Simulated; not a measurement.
A 5-atom cell of SiF4 started from a crystallographic database at its r2SCAN+rVV10 geometry, run in a plane-wave code at 4 levels of theory. No spin polarisation and no zero-point or thermal motion.

The LDA input:
```yaml
crystal:
  lattice:
    - [-2.6207663706, 2.6207663706, 2.6207663706]
    - [2.6207663706, -2.6207663706, 2.6207663706]
    - [2.6207663706, 2.6207663706, -2.6207663706]
  atoms:
    - { symbol: Si, position: [0.0, 0.0, 0.0] }
    - { symbol: F, position: [0.3439588821, 0.3439588821, 0.3439588821] }
    - { symbol: F, position: [0.6560411179, 0.0, 0.0] }
    - { symbol: F, position: [0.0, 0.0, 0.6560411179] }
    - { symbol: F, position: [0.0, 0.6560411179, 0.0] }
kpoints:
  mp_grid: { grid: [8, 8, 8] }
  band_path:
    path:
      - [0.0, 0.0, 0.0]
      - [0.5, -0.5, 0.5]
      - [0.0, 0.0, 0.5]
      - [0.25, 0.25, 0.25]
      - [0.0, 0.0, 0.05]
    npoints: 1
hamiltonian:
  xc: lda
scf:
  occupations: { method: fixed }
  n_extra_bands: 5
output:
  forces: true
  stress: true
  eigenvalues: true
  write_density: true
  write_potential: true
  elf: true
  volumetric_format: npy
```

Main results, then, where recorded, the levels near the gap in eV from the Fermi energy (columns number the bands from 0), one row a point of the path (Γ, H, N, P, N–Γ (0.90)):
```
Crystal: 5 atoms, lattice volume = 72.002 Å³
Symmetry: 24 space group operations
Space group: I-43m (ITA 217)
```
```
Basis set: ecut = 420 eV, 1433 PW (Γ)
k-points: 29 of 512 (time reversal used)
SCF 1 converged in 6 iterations: F = -3788.134599 eV  dr2 = 1.05e-8
Free energy (F): -3788.134599 eV
Fermi energy:    -2.635250 eV
--- Forces (eV/Å), atoms counted from 1 ---
  atom   1  Si      0.00000      0.00000      0.00000
  atom   2  F     -0.03536    -0.03536    -0.03536
  atom   3  F     -0.03536      0.03536      0.03536
  atom   4  F       0.03536      0.03536    -0.03536
  atom   5  F       0.03536    -0.03536      0.03536
--- Stress (GPa, compression-positive) ---
       -0.952059       0.000000       0.000000
        0.000000      -0.952059       0.000000
        0.000000       0.000000      -0.952059
  P = ⅓ Tr σ = -0.9521 GPa (-9.521 kbar)
```
```tsv
band_11	band_12	band_13	band_14	band_15	band_16	band_17	band_18
-0.862	-0.862	-0.824	-0.824	-0.824	7.659	13.859	13.859
-1.732	-1.732	0.000	0.000	0.000	11.896	11.896	11.896
-1.161	-0.986	-0.554	-0.349	-0.179	10.245	11.467	12.827
-1.284	-1.284	-0.373	-0.373	-0.373	10.743	12.301	12.301
-0.878	-0.877	-0.810	-0.795	-0.773	7.702	13.834	13.835
```

With LDA the valence top lies at H and the conduction bottom at Γ, 7.66 eV higher; the smallest vertical gap, at N–Γ (0.90 of the way from N), is 8.48 eV.

r2SCAN. Against the first input these blocks differ (the band path and keys that only write files left aside):
```yaml
hamiltonian:
  xc: r2scan
```

```
Basis set: ecut = 500 eV, 1865 PW (Γ)
k-points: 29 of 512 (time reversal used)
SCF 1 converged in 6 iterations: F = -3883.381156 eV  dr2 = 1.18e-8
Free energy (F): -3883.381156 eV
Fermi energy:    -2.934884 eV
--- Forces (eV/Å), atoms counted from 1 ---
  atom   1  Si      0.00000      0.00000      0.00000
  atom   2  F     -0.01818    -0.01818    -0.01818
  atom   3  F     -0.01818      0.01818      0.01818
  atom   4  F       0.01818      0.01818    -0.01818
  atom   5  F       0.01818    -0.01818      0.01818
--- Stress (GPa, compression-positive) ---
        0.596913       0.000000       0.000000
        0.000000       0.596913       0.000000
        0.000000       0.000000       0.596913
  P = ⅓ Tr σ = 0.5969 GPa (5.969 kbar)
```
```tsv
band_11	band_12	band_13	band_14	band_15	band_16	band_17	band_18
-0.843	-0.843	-0.796	-0.796	-0.796	8.889	15.430	15.430
-1.670	-1.670	0.000	0.000	0.000	13.344	13.344	13.344
-1.127	-0.964	-0.538	-0.340	-0.173	11.589	12.763	14.310
-1.251	-1.251	-0.362	-0.362	-0.362	12.155	13.655	13.655
-0.858	-0.858	-0.783	-0.769	-0.749	8.932	15.400	15.404
```

With r2SCAN the valence top lies at H and the conduction bottom at Γ, 8.89 eV higher; the smallest vertical gap, at N–Γ (0.90 of the way from N), is 9.68 eV. At this geometry r2SCAN finds +0.60 GPa, compression counted positive: its own equilibrium volume is larger.

HSE06. Against the first input these blocks differ (the band path and keys that only write files left aside):
```yaml
kpoints:
  mp_grid: { grid: [4, 4, 4] }
hamiltonian:
  xc: hse06
```

```
Basis set: ecut = 420 eV, 1433 PW (Γ)
k-points: 8 of 64 (time reversal used)
SCF 1 stopped early in 2 iterations: F = -3873.797539 eV  dr2 = 2.46e-5
Exchange kernel: α = 0.2500, screened, ω = 0.2079 Å⁻¹, Wigner–Seitz truncation, v(0) = 1041.0969 eV·Å³, q-mesh 4×4×4
SCF 2 stopped early in 6 iterations: F = -3873.788948 eV  dr2 = 2.77e-7
hybrid outer 1: dexx = +1.030e-2 eV, tail = 1.37e-5 eV
SCF 3 converged in 4 iterations: F = -3873.789234 eV  dr2 = 3.46e-10
hybrid outer 2: dexx = +2.553e-7 eV, tail = 6.82e-9 eV, Δε = 5.14e-4 eV, ΔF = 3.78e-3 eV/Å
Free energy (F): -3873.789234 eV
Fermi energy:    -4.085343 eV
--- Forces (eV/Å), atoms counted from 1 ---
  atom   1  Si      0.00000      0.00000      0.00000
  atom   2  F     -0.11692    -0.11692    -0.11692
  atom   3  F     -0.11692      0.11692      0.11692
  atom   4  F       0.11692      0.11692    -0.11692
  atom   5  F       0.11692    -0.11692      0.11692
--- Stress (GPa, compression-positive) ---
        1.039292       0.000000       0.000000
        0.000000       1.039292       0.000000
        0.000000       0.000000       1.039292
  P = ⅓ Tr σ = 1.0393 GPa (10.393 kbar)
```
```tsv
band_11	band_12	band_13	band_14	band_15	band_16	band_17	band_18
-0.834	-0.834	-0.830	-0.830	-0.830	10.311	16.908	16.908
-1.725	-1.725	0.000	0.000	0.000	14.747	14.747	14.747
-1.147	-0.963	-0.557	-0.356	-0.181	13.079	14.200	15.732
-1.258	-1.258	-0.379	-0.379	-0.379	13.675	15.095	15.095
-0.861	-0.853	-0.817	-0.791	-0.776	10.355	16.877	16.881
```

The HSE06 gap is indirect, 10.31 eV (H to Γ), below the direct gap of 11.13 eV at N–Γ (0.90 of the way from N). With the atoms held, the mean pressure is +1.0 GPa (compression positive). The stress of a hybrid is loosely converged here.

Question: In the first input these blocks are replaced (the band path and keys that only write files left aside):
```yaml
crystal:
  host: atoms
kpoints:
  mp_grid: { grid: [4, 4, 4] }
hamiltonian:
  xc:
    exchange: pbe
    correlation: pbe
    exx: { coeff: inverse_dielectric }
```
What comes out?

Answer:
```
ε∞ on k-mesh 4×4×4 of a primitive cell: xx 1.7624, yy 1.7624, zz 1.7624; 3/Tr ε∞, of that cell with its empty space = 0.5674049494799089; k-mesh period / interband length 24.04, judged at a direct gap of 8.756 eV
Basis set: ecut = 420 eV, 1433 PW (Γ)
k-points: 8 of 64 (time reversal used)
SCF 1 stopped early in 2 iterations: F = -3873.796596 eV  dr2 = 2.85e-5
Exchange kernel: α = 0.5674, full range, Wigner–Seitz truncation, v(0) = 9601.6614 eV·Å³, q-mesh 4×4×4
SCF 2 stopped early in 7 iterations: F = -3875.468966 eV  dr2 = 2.27e-5
hybrid outer 1: dexx = +1.359e-1 eV, tail = 4.77e-4 eV
SCF 3 converged in 7 iterations: F = -3875.473308 eV  dr2 = 2.87e-10
hybrid outer 2: dexx = +2.055e-5 eV, tail = 1.01e-6 eV, Δε = 5.86e-3 eV, ΔF = 6.50e-3 eV/Å
SCF 4 converged in 3 iterations: F = -3875.473313 eV  dr2 = 1.30e-9
hybrid outer 3: dexx = +8.528e-8 eV, tail = 6.38e-9 eV, Δε = 5.18e-4 eV, ΔF = 1.62e-3 eV/Å
Free energy (F): -3875.473313 eV
Fermi energy:    -7.375073 eV
--- Forces (eV/Å), atoms counted from 1 ---
  atom   1  Si      0.00000      0.00000      0.00000
  atom   2  F     -0.60042    -0.60042    -0.60042
  atom   3  F     -0.60042      0.60042      0.60042
  atom   4  F       0.60042      0.60042    -0.60042
  atom   5  F       0.60042    -0.60042      0.60042
--- Stress (GPa, compression-positive) ---
       -3.496172       0.000000       0.000000
        0.000000      -3.496172       0.000000
        0.000000       0.000000      -3.496172
  P = ⅓ Tr σ = -3.4962 GPa (-34.962 kbar)
```
```tsv
band_11	band_12	band_13	band_14	band_15	band_16	band_17	band_18
-0.868	-0.868	-0.811	-0.811	-0.811	15.170	22.184	22.184
-1.770	-1.770	0.000	0.000	0.000	19.822	19.822	19.822
-1.156	-0.954	-0.575	-0.376	-0.189	18.185	19.093	20.837
-1.252	-1.252	-0.398	-0.398	-0.398	18.959	20.025	20.025
-0.858	-0.854	-0.833	-0.790	-0.789	15.215	22.127	22.156
```
With DDH-PBE0 the valence top lies at H and the conduction bottom at Γ, 15.17 eV higher; the smallest vertical gap, at Γ, is 15.98 eV. With the atoms held, the mean pressure is -3.5 GPa (compression positive). (The program warns that its thresholds are loose for a hybrid's stress.)

The hybrids run on coarser meshes, which limits their stresses and small splittings of levels.

Totals of different functionals can't be compared.

The meshes of the hybrids are coarse, so their gaps aren't converged to the digits shown.

Run times: 8 timed runs behind this (inputs of 5 atoms) needed 2.6 to 43 s of wall time each (median 12 s), on 2 threads of AMD EPYC 7R13 (Zen 3), plus one NVIDIA H100 GPU for 2 of the runs. Of these: LDA single point, 2.6 s on 2 threads; PBE band structure, 4 s on 2 threads; r2SCAN single point, 5.3 s on 2 threads; HSE06 single point, 22 s on one NVIDIA H100 GPU, with 2 threads; r2SCAN+rVV10 relaxation, 43 s on 2 threads. Launch command of the longest: `dft run input.yaml --threads 2 --pin off --max-ram 29491MiB --backend cpu --events-out ev --progress --plain --runs-dir out`. Each time covers all that its run computed. The machines were shared, and the program was a development build.
